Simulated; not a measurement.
NbB2 (P6/mmm): electronic heat capacity and spin susceptibility from the density of states

Method: DFT PBE, scalar-relativistic, plane waves, PAW.

Plane waves to 420 eV, a k mesh through Γ of 18×18×14 on the computed 3-atom cell and Gaussian smearing (0.10 eV); no spin polarisation.

Relaxed cell: P6/mmm, a = 3.109 Å, b = 3.109 Å, c = 3.327 Å, α = 90.00°, β = 90.00°, γ = 120.00°, 3 atoms in the primitive cell. Whether it is the stable form of this composition wasn't checked.

The density of states at the Fermi level is 1.042 states/eV in the cell of 3 atoms (1 formula unit; both spins, tetrahedra on a 27×27×21 mesh).

Problem. What Sommerfeld coefficient and Pauli susceptibility does this give?

Solution. Per formula unit N(E_F) = 1.042 states/eV. γ = (π²/3) k_B² N(E_F) N_A = 2.357 mJ/(mol K²) per state/eV, so γ = 2.5 mJ/(mol K²), a mole of formula units. χ_P = μ_B² N(E_F) N_A = 3.23×10⁻⁵ emu/mol per state/eV gives 3.4×10⁻⁵ emu/mol. This is the bare band result: a measured γ of the same phase is as a rule larger by a factor 1 + λ from phonons and spin fluctuations, the spin part of χ is larger by the Stoner factor, and a measured χ also holds orbital and core terms. N(E_F) at one energy is sensitive to the mesh where the density of states has sharp peaks.

Cost: 1 run of about 1.4 core-minutes, on Intel Xeon Processor @ 2.50GHz (Skylake/Cascade Lake) (shared hosts).